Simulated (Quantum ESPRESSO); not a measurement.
Cu2O (Cuprite): equation of state with PBE

**Experimental background.**

From “Phonons, Nature of Bonding and Their Relation to Anomalous Thermal Expansion Behavior of M2O (M=Au, Ag, Cu)”, 2013, arxiv:1311.4701, for a bulk crystal of Cu2O: bulk modulus 112 GPa.

The system is Cu2O (Cuprite).

```
Cu O
1.0
     4.26000    0.00000    0.00000
     0.00000    4.26000    0.00000
     0.00000    0.00000    4.26000
Cu O
4 2
Cartesian
  3.1950 1.0650 3.1950
  3.1950 3.1950 1.0650
  1.0650 3.1950 3.1950
  1.0650 1.0650 1.0650
  2.1300 2.1300 2.1300
  0.0000 0.0000 0.0000
```

```yaml
Program: Quantum ESPRESSO 7.5
Task: equation of state
Functional: PBE
Potentials_or_basis: SSSP 1.3 efficiency PBE
Cutoff: 748 eV
Density_cutoff: 5987 eV
k_mesh: 6 × 6 × 6
Occupations: fermi-dirac, width 0.05 eV
Spin: no spin polarisation
```

| Item | Value |
| --- | --- |
| Equilibrium volume | 13.26 Å³/atom |
| Bulk modulus | 112 GPa |
| Pressure derivative of the bulk modulus | 4.8 |

Energy against volume, from the lowest point:
```tsv
volume (Å³/atom)	energy (meV/atom)
12.112	41.25
12.369	23.66
12.627	11.31
12.885	3.58
13.142	0.00
13.400	0.14
13.658	3.57
```

All runs of the series together: 4.7 min on 2 threads of Arm Neoverse V1 (shared host).

Measured bulk modulus of Cu2O: 112 GPa (quoted in “Phonons, Nature of Bonding and Their Relation to Anomalous Thermal Expansion Behavior of M2O (M=Au, Ag, Cu)”, 2013, arxiv:1311.4701). This calculation gives 112 GPa (+0.3 %). The fit is for a static lattice scaled at fixed shape and fixed fractional positions.

Caveat: the run has no spin polarisation. PBE usually gives volumes a little too large and moduli too small.
